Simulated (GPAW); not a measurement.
A run of GPAW 26.7.0:

run.py

```python
import json
import numpy as np
from ase import Atoms
from ase.constraints import FixSymmetry
from ase.io import read, write
from ase.optimize import BFGS
from phonopy import Phonopy
from phonopy.structure.atoms import PhonopyAtoms
from gpaw import GPAW, PW

atoms = read('POSCAR')

calc = GPAW(mode=PW(510),
            xc='PBE',
            kpts={'size': (7, 7, 1), 'gamma': True},
            occupations={'name': 'fermi-dirac', 'width': 0.05},
            nbands=46,
            convergence={'density': 1e-06, 'eigenstates': 1e-09},
            maxiter=150,
            txt='gpaw.txt')
atoms.calc = calc
atoms.set_constraint(FixSymmetry(atoms))
BFGS(atoms, trajectory='relax.traj', logfile='-').run(fmax=0.005, steps=40)
atoms.set_constraint()
energy = atoms.get_potential_energy()
forces = atoms.get_forces()
stress = atoms.get_stress()
calc.write('gs.gpw')
write('result.traj', atoms)
print('Cell:', atoms.cell.cellpar().round(4))
print(atoms.get_scaled_positions().round(5))

def force_constants(scale):
    unit = PhonopyAtoms(symbols=atoms.get_chemical_symbols(), cell=atoms.cell[:] * scale**(1 / 3),
                        scaled_positions=atoms.get_scaled_positions())
    ph = Phonopy(unit, supercell_matrix=np.diag([1, 1, 1]), primitive_matrix=np.eye(3), symprec=1e-4)
    ph.generate_displacements(distance=0.01)
    forces = []
    for i, sc in enumerate(ph.supercells_with_displacements):
        a = Atoms(sc.symbols, cell=sc.cell, scaled_positions=sc.scaled_positions, pbc=True)
        c = GPAW(mode=PW(510),
                 xc='PBE',
                 kpts={'size': (7, 7, 1), 'gamma': True},
                 occupations={'name': 'fermi-dirac', 'width': 0.05},
                 nbands=46,
                 convergence={'density': 1e-06, 'eigenstates': 1e-09},
                 maxiter=150,
                 txt=f'disp-{scale:.3f}-{i:02d}.txt')
        a.calc = c
        f = a.get_forces()
        forces.append(f - f.mean(axis=0))
        print(f'displacement {i}: drift', f.mean(axis=0).round(5), flush=True)
    ph.forces = forces
    ph.produce_force_constants()
    ph.symmetrize_force_constants()
    return ph

qpoints = [[0.0, 0.0, 0.0]]
results = {}
for scale in [1.0]:
    ph = force_constants(scale)
    ph.run_qpoints(qpoints)
    nu = ph.qpoints.frequencies * 33.35641  # THz to cm^-1
    results[f'{scale:.3f}'] = nu.tolist()
    for qp, f in zip(qpoints, nu):
        print(scale, np.round(qp, 4), f.round(2))
json.dump(results, open('phonons.json', 'w'))
```

Contents of POSCAR:

```
WSeS
1.0
    3.2478306547      0.0000000000      0.0000000000
   -1.6239153274      2.8127038542      0.0000000000
    0.0000000000      0.0000000000     22.7733826700
W Se S
2 2 2
Direct
    0.3333333333      0.6666666667      0.4513228000
    0.0000000000      0.0000000000      0.1505471500
    0.0000000000      0.0000000000      0.3772039400
    0.0000000000      0.0000000000      0.5253813700
    0.3333333333      0.6666666667      0.2181024600
    0.3333333333      0.6666666667      0.0830462700
```

Potentials or basis: GPAW PAW data sets (gpaw-data 1.2.1), pw.

The run is started by

```sh
$ OMP_NUM_THREADS=1 python run.py
```

Hardware: 1 thread of AMD EPYC 7R43 64-Core Processor (Zen 3) (shared host).

Question: Estimate the wall time of this run.

Answer: Run time: 49 min on 1 thread of AMD EPYC 7R43 64-Core Processor (Zen 3), on a shared host, peak memory 0.84 GiB. Counts: scf iterations 428, plane waves 5476, bands 46, k points 8.
